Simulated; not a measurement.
TlBr:

```
Tl Br
1.0
     3.98000    0.00000    0.00000
     0.00000    3.98000    0.00000
     0.00000    0.00000    3.98000
Tl Br
1 1
Direct
  0.00000 0.00000 0.00000
  0.50000 0.50000 0.50000
```

| Property | Result |
| --- | --- |
| Program | unnamed code |
| Task | relaxation of cell and atoms |
| Functional | HSEsol |
| Potentials or basis | built-in PAW |
| Cutoff | 420 eV (not typed: the program's choice for these potentials) |
| k mesh | 4 × 4 × 4 |
| Occupations | fermi-dirac, width 0.05 eV |
| Spin | no spin polarisation |

At the start: volume 31.52 Å³/atom.

Problem. Where does the relaxation end?

Solution. It ends after 4 steps and the volume is 30.54 Å³/atom (-3.1 %); space group Pm-3m (No. 221, to 0.05 Å).

Step by step:
```csv
step,energy change (eV),largest force (eV/Å),volume (Å³)
1,0.0000,0.0000,63.04
2,-0.0043,0.0000,61.89
3,-0.0053,0.0000,61.07
4,-0.0046,0.0000,61.07
```

Final structure:
```
CELL_PARAMETERS angstrom
3.93804 0.00000 0.00000
0.00000 3.93804 0.00000
0.00000 0.00000 3.93804
ATOMIC_POSITIONS crystal
Tl 0.00000 0.00000 0.00000
Br 0.50000 0.50000 0.50000
```

Caveat: the plane-wave basis is chosen anew once the cell has moved, so the energies of steps on either side of that aren't comparable; the PAW data sets come from PBE, with cores solved anew for the run's functional, which leaves a small shift of forces and pressure.

Run time: the HSEsol cell relaxation behind this (2 atoms in its input) needed 79 s of wall time on 2 threads of Intel Xeon at 2.5 GHz (Skylake/Cascade Lake), with a peak memory of 0.91 GiB. Command: `dft run input.yaml --threads 2 --pin off --max-ram 5632MiB --backend cpu --events-out ev --progress --plain --runs-dir out`. The host was shared, and the program was a development build.
